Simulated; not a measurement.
Crystal: ZrO2.

```xyz
3
Lattice="0.0000 2.5451 2.5451 2.5451 0.0000 2.5451 2.5451 2.5451 0.0000" Properties=species:S:1:pos:R:3 pbc="T T T"
Zr    0.0000    0.0000    0.0000
O     3.8176    3.8176    3.8176
O     1.2725    1.2725    1.2725
```

Measurements of this composition are mostly on another form, of space group No. 14.

| Quantity | Value |
| --- | --- |
| Program | unnamed code |
| Task | relaxation of cell and atoms |
| Functional | SVWN5 |
| Potentials or basis | built-in PAW |
| Cutoff | 420 eV (not typed: the program's choice for these potentials) |
| k mesh | 9 × 9 × 9 |
| Occupations | fermi-dirac, width 0.05 eV |
| Spin | no spin polarisation |

At the start: volume 10.99 Å³/atom.

Where does the relaxation end?

It ends after 7 steps and the volume is 10.58 Å³/atom (-3.8 %); space group Fm-3m (No. 225, to 0.05 Å).

The path:
| step | energy change (eV) | largest force (eV/Å) | volume (Å³) |
| --- | --- | --- | --- |
| 1 | 0.0000 | 0.0000 | 32.97 |
| 2 | -0.0444 | 0.0000 | 31.49 |
| 3 | -0.0446 | 0.0000 | 31.78 |
| 4 | -0.0447 | 0.0000 | 31.76 |
| 5 | -0.0389 | 0.0000 | 31.76 |
| 6 | -0.0392 | 0.0000 | 31.73 |
| 7 | -0.0387 | 0.0000 | 31.73 |

Final structure:
```
Zr O
1.0
     0.00000    2.51265    2.51265
     2.51265    0.00000    2.51265
     2.51265    2.51265    0.00000
Zr O
1 2
Direct
  0.00000 0.00000 0.00000
  0.75000 0.75000 0.75000
  0.25000 0.25000 0.25000
```

Caveat: the plane-wave basis is chosen anew once the cell has moved, so the energies of steps on either side of that aren't comparable; the pressure holds a Pulay correction of +1.0 GPa for the finite cutoff; the PAW data sets come from PBE, with cores solved anew for the run's functional, which leaves a small shift of forces and pressure.

The SVWN5 cell relaxation behind this (3 atoms in its input) took 3.8 s of wall time on 2 threads of Arm Neoverse V1, with a peak memory of 0.3 GiB. Command: `dft run input.yaml --threads 2 --pin off --max-ram 5120MiB --backend cpu --events-out ev --progress --plain --runs-dir out`. The host was shared, so the time is rough. The program was a development build.
